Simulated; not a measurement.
A relaxation computed with an electronic-structure code, from input to last step.

```yaml
crystal:
  lattice:
    - [-5.4384489046, 5.4384489046, -5.4384489046]
    - [5.4384489046, -5.4384489046, -5.4384489046]
    - [-5.4384489046, -5.4384489046, 5.4384489046]
  atoms:
    - { symbol: Ti, position: [0.495300375, 0.2501563938, 0.2499548565], spin: 2.0 }
    - { symbol: Ga, position: [0.248566574, 0.2504096348, 0.5012805361] }
    - { symbol: Ga, position: [-0.000360372, 0.2504174224, 0.7498748689] }
    - { symbol: Ga, position: [0.7509380644, -0.000794227, 0.2497769398] }
    - { symbol: Ga, position: [0.7509541448, 0.2503502532, -0.0014663774] }
    - { symbol: Ga, position: [0.499657687, -0.0008370889, 0.5010539969] }
    - { symbol: Ga, position: [0.2483354195, -0.0008829806, 0.7474444079] }
    - { symbol: Ga, position: [-0.0004836808, 0.7504676399, 0.2499820453] }
    - { symbol: Ga, position: [0.9968940239, 0.9990653652, 0.9985587241] }
    - { symbol: Ga, position: [0.7509362984, 0.7528661337, 0.5011119706] }
    - { symbol: Ga, position: [0.4992887162, 0.7502280703, 0.7497567167] }
    - { symbol: Ga, position: [0.2482662043, 0.5016682899, 0.2499285031] }
    - { symbol: Ga, position: [0.2484450883, 0.747986702, -0.0013414749] }
    - { symbol: Ga, position: [0.0018727554, 0.5013389546, 0.5007320275] }
    - { symbol: Ga, position: [0.7510360017, 0.5016904125, 0.7524440539] }
    - { symbol: Ga, position: [0.4995490697, 0.5016277544, -0.0013288005] }
    - { symbol: P, position: [0.5010657195, -0.0020711254, 0.2500383699] }
    - { symbol: P, position: [0.2491817665, 0.9998783445, 0.4988053128] }
    - { symbol: P, position: [1.000263005, 1.0015543749, 0.7505876591] }
    - { symbol: P, position: [0.7499794963, 0.7497883625, 0.2498829524] }
    - { symbol: P, position: [0.7482321563, 0.9997820707, 0.9992091083] }
    - { symbol: P, position: [0.4996378947, 0.749719941, 0.5003314383] }
    - { symbol: P, position: [0.2503606723, 0.750810325, 0.7503417842] }
    - { symbol: P, position: [-0.0011617164, 0.5008786375, 0.2497101251] }
    - { symbol: P, position: [1.000350362, 0.7511142649, 1.0011598308] }
    - { symbol: P, position: [0.7524355598, 0.5051038586, 0.5042635342] }
    - { symbol: P, position: [0.4997340996, 0.5008821375, 0.7493100752] }
    - { symbol: P, position: [0.2396460408, 0.2505578367, 0.2460453013] }
    - { symbol: P, position: [0.2491102018, 0.4992934051, -0.0005173615] }
    - { symbol: P, position: [0.9990153887, 0.250318868, 0.5002946759] }
    - { symbol: P, position: [0.7501458879, 0.2503693729, 0.7491460606] }
    - { symbol: P, position: [0.5051609988, 0.2516495709, -0.0027086613] }
  host:
    lattice:
      - [0.0, 2.7192244523, 2.7192244523]
      - [2.7192244523, 0.0, 2.7192244523]
      - [2.7192244523, 2.7192244523, 0.0]
    atoms:
      - { symbol: Ga, position: [0.0, 0.0, 0.0] }
      - { symbol: P, position: [0.75, 0.75, 0.75] }
total_charge: -1
basis:
  ecutwfc: 420
  xc_grid: 2
kpoints:
  mp_grid: { grid: [2, 2, 2], shift: [0.5, 0.5, 0.5] }
hamiltonian:
  xc: pbesol
scf:
  occupations: { method: gaussian, width: 0.01 }
output:
  forces: true
  stress: false
  eigenvalues: true
  populations: true
  charged_corrections:
    defect_position: [0.5, 0.25, 0.25]
    epsilon: [[12.6252, 0.0, 0.0], [0.0, 12.6252, 0.0], [0.0, 0.0, 12.6252]]
  write_density: true
  write_potential: true
  elf: true
  volumetric_format: npy
magnetization:
  spin_polarized: true
relax:
  adjacent_minimum: "off"
  f_tol: 0.025
  max_steps: 45
```

```bash
dft run input.yaml --threads 4 --pin off --max-ram 8192MiB --backend cpu --events-out ev --progress --plain --runs-dir out
```

Level of theory: DFT PBEsol, scalar-relativistic, plane waves, PAW.

The cell holds a point defect: Ti on a Ga site (a), charge −1.

Of 4 frames 3 are shown, positions in Å and forces in eV/Å; the SCF threshold varies from step to step.

```xyz
32
Lattice="-5.4384 5.4384 -5.4384 5.4384 -5.4384 -5.4384 -5.4384 -5.4384 5.4384" Properties=species:S:1:pos:R:3:forces:R:3 pbc="T T T" step=1 free_energy_over_end_meV_per_atom=1.41
Ti   -2.6926   -0.0262   -2.6948    0.0024    0.0966   -0.2255
Ga   -2.7162   -2.7362    0.0125    0.2273    0.1159   -0.1207
Ga   -2.7143   -5.4420    2.7182    0.0072    0.0030   -0.0018
Ga   -5.4467    2.7299   -2.7212    0.0483   -0.0559    0.1236
Ga   -2.7145    2.7305   -5.4535    0.0019    0.0766   -0.0837
Ga   -5.4469   -0.0030    0.0121    0.0998    0.1896   -0.1080
Ga   -5.4203   -2.7096    2.7192   -0.1838   -0.1515   -0.2501
Ga    2.7245   -5.4435   -2.7192    0.0004    0.0056    0.0041
Ga   -5.4188   -5.4424   -5.4243    0.0528   -0.0581    0.0355
Ga   -2.7148   -2.7358   -5.4531   -0.1293    0.0477    0.0517
Ga   -2.7128   -5.4422   -2.7179   -0.0023   -0.0028   -0.0059
Ga    0.0189   -2.7373   -2.7193    0.0616   -0.0489    0.0401
Ga    2.7240   -2.7094   -5.4263   -0.1915   -0.1049   -0.1206
Ga   -0.0069   -5.4395   -0.0135    0.1235   -0.2012    0.1252
Ga   -5.4482   -2.7361   -2.7208    0.0744    0.0609   -0.1489
Ga    0.0185   -0.0041   -5.4521   -0.1345    0.2032    0.0979
P    -4.0961    1.3765   -1.3539   -0.0093    0.0169    0.2035
P     1.3699   -6.7954   -4.0802    0.0274    0.0163    0.0486
P    -4.0750   -4.0891   -6.8047    0.0593   -0.0132   -0.0318
P    -1.3600   -1.3579   -6.7974    0.0029   -0.0022   -0.0753
P    -4.0661   -6.8022   -4.0723    0.0261    0.0904    0.0279
P    -1.3610   -4.0811   -4.0735   -0.0129   -0.0636    0.0187
P    -1.3590   -6.8024   -1.3641    0.0062    0.0733   -0.0036
P     1.3723   -4.0884   -1.3596    0.0171   -0.0310   -0.0877
P    -6.8002   -4.0893   -4.0805   -0.0274   -0.0304    0.0508
P    -4.0875   -1.3973   -4.0967   -0.0861    0.1004   -0.0236
P    -4.0688   -4.0813   -1.3667    0.0247   -0.0628   -0.0134
P    -1.2788   -1.3974   -1.3278   -0.3449   -0.0845    0.1317
P     1.3634   -1.3578   -4.0730    0.0575    0.0223    0.0077
P    -6.7926    1.3509   -4.0736   -0.0747   -0.0221    0.0136
P    -6.7922   -1.3562   -1.3671   -0.0713    0.0155   -0.0207
P    -1.3640    1.3934   -4.1306    0.3474   -0.2010    0.3411
32
Lattice="-5.4384 5.4384 -5.4384 5.4384 -5.4384 -5.4384 -5.4384 -5.4384 5.4384" Properties=species:S:1:pos:R:3:forces:R:3 pbc="T T T" step=2 free_energy_over_end_meV_per_atom=0.17
Ti   -2.7050   -0.0116   -2.7130    0.0058    0.0068   -0.0241
Ga   -2.7065   -2.7361    0.0102    0.1039    0.0517   -0.0501
Ga   -2.7137   -5.4434    2.7180   -0.0022   -0.0024    0.0014
Ga   -5.4401    2.7242   -2.7103    0.0170   -0.0167    0.0493
Ga   -2.6970    2.7233   -5.4472   -0.0113    0.0446   -0.0476
Ga   -5.4451    0.0094    0.0094    0.0314    0.0678   -0.0358
Ga   -5.4221   -2.7116    2.7077   -0.0571   -0.0474   -0.0969
Ga    2.7270   -5.4457   -2.7198    0.0033   -0.0018   -0.0016
Ga   -5.4203   -5.4563   -5.4271    0.0237   -0.0255    0.0122
Ga   -2.7285   -2.7315   -5.4508   -0.0444    0.0039    0.0123
Ga   -2.7100   -5.4422   -2.7172    0.0024    0.0014    0.0002
Ga    0.0154   -2.7346   -2.7066    0.0286   -0.0149    0.0197
Ga    2.7121   -2.7109   -5.4303   -0.0729   -0.0369   -0.0353
Ga   -0.0009   -5.4487   -0.0098    0.0424   -0.0853    0.0425
Ga   -5.4457   -2.7343   -2.7358    0.0168    0.0115   -0.0499
Ga    0.0155    0.0074   -5.4498   -0.0420    0.0757    0.0271
P    -4.0950    1.3761   -1.3424   -0.0159    0.0295    0.0713
P     1.3733   -6.7923   -4.0847   -0.0071   -0.0055    0.0387
P    -4.0780   -4.0925   -6.8087    0.0363    0.0023    0.0067
P    -1.3594   -1.3589   -6.7962   -0.0119    0.0148   -0.0277
P    -4.0591   -6.8050   -4.0690   -0.0096    0.0233   -0.0053
P    -1.3642   -4.0765   -4.0713    0.0023   -0.0389    0.0028
P    -1.3577   -6.8034   -1.3646   -0.0125    0.0275   -0.0117
P     1.3785   -4.0914   -1.3588   -0.0069    0.0010   -0.0197
P    -6.8040   -4.0939   -4.0867    0.0125    0.0075    0.0399
P    -4.0931   -1.3890   -4.0988   -0.0495    0.0180   -0.0449
P    -4.0665   -4.0793   -1.3711   -0.0004   -0.0331    0.0028
P    -1.3127   -1.3919   -1.3311   -0.1188   -0.0446    0.0463
P     1.3594   -1.3551   -4.0707    0.0405   -0.0009   -0.0003
P    -6.7899    1.3473   -4.0706   -0.0279    0.0030   -0.0038
P    -6.7888   -1.3554   -1.3701   -0.0260   -0.0001    0.0039
P    -1.3406    1.3819   -4.1088    0.1493   -0.0363    0.0778
32
Lattice="-5.4384 5.4384 -5.4384 5.4384 -5.4384 -5.4384 -5.4384 -5.4384 5.4384" Properties=species:S:1:pos:R:3:forces:R:3 pbc="T T T" step=4 free_energy_over_end_meV_per_atom=0.00
Ti   -2.7119   -0.0051   -2.7195   -0.0007    0.0008   -0.0008
Ga   -2.6947   -2.7331    0.0086    0.0007    0.0002   -0.0003
Ga   -2.7125   -5.4429    2.7183   -0.0004    0.0005   -0.0001
Ga   -5.4412    2.7242   -2.7018    0.0012   -0.0011   -0.0001
Ga   -2.6942    2.7247   -5.4492   -0.0002   -0.0013    0.0017
Ga   -5.4415    0.0143    0.0088    0.0013   -0.0011   -0.0004
Ga   -5.4226   -2.7143    2.7001   -0.0001   -0.0009    0.0006
Ga    2.7261   -5.4436   -2.7198   -0.0008    0.0006   -0.0005
Ga   -5.4218   -5.4614   -5.4292   -0.0008    0.0002   -0.0009
Ga   -2.7313   -2.7333   -5.4489    0.0009    0.0000    0.0020
Ga   -2.7121   -5.4431   -2.7192   -0.0007    0.0005   -0.0002
Ga    0.0164   -2.7336   -2.7016   -0.0009    0.0012    0.0001
Ga    2.7072   -2.7141   -5.4298    0.0007   -0.0017   -0.0003
Ga   -0.0023   -5.4608   -0.0098    0.0002   -0.0002    0.0006
Ga   -5.4418   -2.7335   -2.7387    0.0018    0.0002    0.0010
Ga    0.0159    0.0140   -5.4486   -0.0002   -0.0010    0.0009
P    -4.0966    1.3795   -1.3361   -0.0035    0.0039    0.0045
P     1.3758   -6.7927   -4.0841    0.0004    0.0011   -0.0004
P    -4.0768   -4.0934   -6.8087   -0.0009    0.0003   -0.0011
P    -1.3626   -1.3547   -6.7941   -0.0010    0.0018    0.0008
P    -4.0618   -6.8070   -4.0693   -0.0005   -0.0009    0.0000
P    -1.3631   -4.0787   -4.0695   -0.0004    0.0001   -0.0009
P    -1.3622   -6.8070   -1.3694   -0.0019   -0.0006   -0.0025
P     1.3765   -4.0932   -1.3560    0.0000   -0.0013    0.0014
P    -6.8017   -4.0937   -4.0843    0.0004    0.0015   -0.0003
P    -4.0966   -1.3888   -4.1038   -0.0034   -0.0032   -0.0037
P    -4.0627   -4.0789   -1.3702    0.0010    0.0008   -0.0014
P    -1.3275   -1.3892   -1.3352    0.0019   -0.0029    0.0026
P     1.3616   -1.3543   -4.0696   -0.0003    0.0011   -0.0006
P    -6.7871    1.3457   -4.0700    0.0006   -0.0016    0.0009
P    -6.7868   -1.3540   -1.3705    0.0014    0.0001    0.0003
P    -1.3289    1.3799   -4.1043    0.0041    0.0030   -0.0025
```

The run took 4 min on 4 threads of Intel(R) Xeon(R) Processor @ 2.70GHz, on a shared host, peak memory 2.6 GiB.